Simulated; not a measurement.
Runs of the program on LaS. It takes space group Fm-3m (No. 225, cubic). The conventional cell has a = 5.854 Å, b = 5.854 Å, c = 5.854 Å, α = 90.00°, β = 90.00°, γ = 90.00°. La (site symmetry m-3m) has 6 S at 2.93 Å as nearest neighbours. S (site symmetry m-3m) has 6 La at 2.93 Å as nearest neighbours.

| task | level | potentials or basis | spin | cell | k mesh | cutoff (eV) | smearing | other keys | mesh quality | gap on the mesh (eV) | pressure (GPa) |
| --- | --- | --- | --- | --- | --- | --- | --- | --- | --- | --- | --- |
| relaxation of cell and atoms | r2SCAN+rVV10 | built-in PAW | off | relaxed from: volume scaled by 0.88 | 8 × 8 × 8 | 500 | methfessel-paxton 0.1 eV | - | not flagged | - | 0.0 |
| electron localisation function | LDA | built-in PAW | SOC, no magnetisation | as given | 8 × 8 × 8 | 420 | methfessel-paxton 0.1 eV | - | not flagged | none | -3.8 |
| density of states | r2SCAN+D3(BJ)-ATM | SPMS NC | off | as given | 8 × 8 × 8 | 800 | methfessel-paxton 0.1 eV | scf.mixing.preconditioner = ldos; basis.ecutwfc = 58.8 Ry | not flagged | none | (a) |
| electron localisation function | B3LYP5 | JTH PAW | off | as given | 5 × 5 × 5 | 840 | fermi-dirac 0.025 eV | - | coarse | none | 4.5 |
| relaxation of the atoms | BHLYP | built-in PAW earlier set | off | atoms relaxed from: atoms moved at random, drawn with an rms of 0.05 Å | 4 × 4 × 4 | 600 | methfessel-paxton 0.1 eV | relax.f_tol = 0.1; relax.max_displacement = 0.3; … | coarse | none | 4.0 |

Q: Fill in the values left out.

A: (a) -0.2.

Caveats: some runs use coarse meshes; the magnetic or orbital state may not be the lowest (some runs); the PAW data sets come from PBE, with cores solved anew for the run's functional, which leaves a small shift of forces and pressure (some runs); the thresholds are loose for stress (some runs); the plane-wave basis is chosen anew once the cell has moved, so the energies of steps on either side of that aren't comparable (some runs); the meta-GGA runs on potentials made for a GGA (some runs); the potentials were made for another functional, which shifts forces and pressure (some runs); pairwise dispersion overbinds metals, which lowers pressure and volume (some runs).

A k mesh can miss the band edges, and rows without SOC leave out spin-orbit coupling on La.

A gap of «none» marks a metal or a gap under the smearing width.

Time and hardware: 5 timed runs behind this (inputs of 2 atoms) took 9.3 s to 7 min of wall time each (median 23 s), on one thread of Arm Neoverse V2. Of these: BHLYP relaxation, 7 min. Launch command: `dft run input.yaml --threads 1 --pin off --max-ram 2560MiB --backend cpu --events-out ev --progress --plain --runs-dir out`. The hosts were shared, and the program was a development build.
